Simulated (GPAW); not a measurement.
Input of a GPAW 26.7.0 run:

run.py

```python
import numpy as np
from ase import Atoms
from ase.dft.bandgap import bandgap
from ase.io import write
from ase.units import GPa
from gpaw import GPAW, PW, setup_paths
from gpaw.spinorbit import soc_eigenstates

setup_paths.insert(0, '.')

atoms = Atoms(['Pb', 'Pb', 'O', 'O'],
              cell=[[3.99, 0.0, 0.0],
                    [0.0, 3.99, 0.0],
                    [0.0, 0.0, 5.01]],
              scaled_positions=[[0.5, 0.0, 0.76],
                                [0.0, 0.5, 0.24],
                                [0.5, 0.5, 0.0],
                                [0.0, 0.0, 0.0]],
              pbc=True)

calc = GPAW(mode=PW(800),
            xc='PBEsol',
            kpts={'size': (7, 7, 6), 'gamma': True},
            occupations={'name': 'fermi-dirac', 'width': 0.05},
            nbands=33,
            convergence={'density': 1e-05, 'energy': 1e-05},
            maxiter=150,
            txt='gpaw.txt')
atoms.calc = calc
energy = atoms.get_potential_energy()
forces = atoms.get_forces()
stress = atoms.get_stress()
calc.write('gs.gpw')
write('result.traj', atoms)
print(f'Energy: {energy:.6f} eV')
print('Forces (eV/A):')
print(forces.round(4))
print('Stress (GPa):', (stress / GPa).round(3))
print('Fermi level:', round(calc.get_fermi_level(), 4), 'eV')
print(f'Gap: {bandgap(calc)[0]:.4f} eV, direct: {bandgap(calc, direct=True)[0]:.4f} eV')

path = atoms.cell.bandpath('GXMGZRAZ,XR,MA', npoints=80, eps=1e-4)
bs_calc = calc.fixed_density(kpts=path, symmetry='off', nbands=50,
                             convergence={'bands': 'CBM+6.0', 'eigenstates': 1e-6}, txt='bands.txt')
bs = bs_calc.band_structure()
bs.write('bs.json')
print(f'Gap on the path: {bandgap(bs_calc)[0]:.4f} eV')

soc = soc_eigenstates(bs_calc, theta=54.7, phi=45)
np.savetxt('soc_bands.dat', soc.eigenvalues(), fmt='%.4f')
mesh = soc_eigenstates('gs.gpw', theta=54.7, phi=45)
np.savetxt('soc_mesh.dat', mesh.eigenvalues(), fmt='%.4f')
print('Fermi level with spin-orbit coupling:', round(mesh.fermi_level, 4), 'eV')
```

Potentials or basis: PAW data sets generated in the run's folder for this functional, pw.

Launch:

```sh
$ gpaw-setup -f PBEsol O Pb
$ OMP_NUM_THREADS=1 python run.py
```

Problem. What does it give for the pressure?

Solution. -1.6 GPa.

Problem. Estimate the band gap along the path.

Solution. 0.98 eV, indirect (least direct gap 1.98 eV).

Problem. Predict the largest force.

Solution. 0.395 eV/Å.

Forces in eV/Å, atoms in the order of the input:
```
Pb   0.000  0.000  0.395
Pb   0.000  0.000 -0.395
O    0.000  0.000  0.000
O    0.000  0.000  0.000
```

Caveat: spin-orbit coupling was added after a scalar SCF, so levels and gaps hold it while energy, forces, pressure and moments don't; this program's spin-orbit splittings come out too wide for heavy elements; the mesh misses the band edges, which the band path finds closer together.

Cost: the PBEsol band structure behind this (4 atoms in its input) took 4.8 min of wall time on one thread of Arm Neoverse V2. The host was shared with other jobs.
